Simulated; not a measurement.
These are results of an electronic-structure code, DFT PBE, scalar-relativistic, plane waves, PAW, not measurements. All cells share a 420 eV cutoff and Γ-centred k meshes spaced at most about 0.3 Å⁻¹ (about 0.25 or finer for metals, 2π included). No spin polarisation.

Each guess is relaxed in cell and atoms at zero pressure, on a coarse mesh first where it starts far from rest and then on a converged one. The steps can't lower the symmetry of the start, but it can rise. Energies are static (0 K, no zero-point motion).

Two unrelaxed guesses for WCl2:

A.

Space group Fm-3m (No. 225). a = 7.243 Å, b = 7.243 Å, c = 7.243 Å, α = 90.00°, β = 90.00°, γ = 90.00°
```json
{"atom": "W", "site": "4b", "symmetry": "m-3m", "x": "0.5000", "y": "0.0000", "z": "0.0000"}
{"atom": "Cl", "site": "8c", "symmetry": "-43m", "x": "0.2500", "y": "0.7500", "z": "0.7500"}
```

B.

Space group P6/mmm (No. 191). a = 4.883 Å, b = 4.883 Å, c = 4.051 Å, α = 90.00°, β = 90.00°, γ = 120.00°
```tsv
atom	site	symmetry	x	y	z
W	1b	6/mmm	0.0000	0.0000	0.5000
Cl	2d	-6m2	0.3333	0.6667	0.5000
```

Question: Do they relax into the same structure? If not, which is lower?

Answer: No. A ends lower, by 197 meV/atom. A: Fm-3m at 31.7 Å³/atom → Fm-3m (fluorite type) at 17.4 Å³/atom; B: P6/mmm at 27.9 Å³/atom → P6/mmm at 17.5 Å³/atom. Counting Cl atoms around W (those within 1.25 times the shortest such distance or 1.15 times the sum of covalent radii), the end of A has W 8 and the end of B has W 6. End of A. Conventional cell: a = 5.928 Å. W is surrounded by 8 Cl at 2.57 Å; around Cl lie 4 W at 2.57 Å and 6 Cl at 2.96 Å. End of B. Conventional cell: a = 4.561 Å, c = 2.920 Å. W has 6 Cl at 2.63 Å and 2 W at 2.92 Å; Cl has 3 Cl at 2.63 Å, 3 W at 2.63 Å and 2 Cl at 2.92 Å.

Cells without such a test can be saddle points. Shaken at random and relaxed again, the end of A came back. Neither end is the lowest form computed: that has space group Cmce (No. 64), is reached from a Materials Project cell and lies 1.18 eV/atom below the better end. Even the lowest of the cells shown lies +0.41 eV/atom against the elements. Spin–orbit coupling, which can matter for W, is left out. Some types were kept out of the candidates beforehand, so the set may lack a known form.
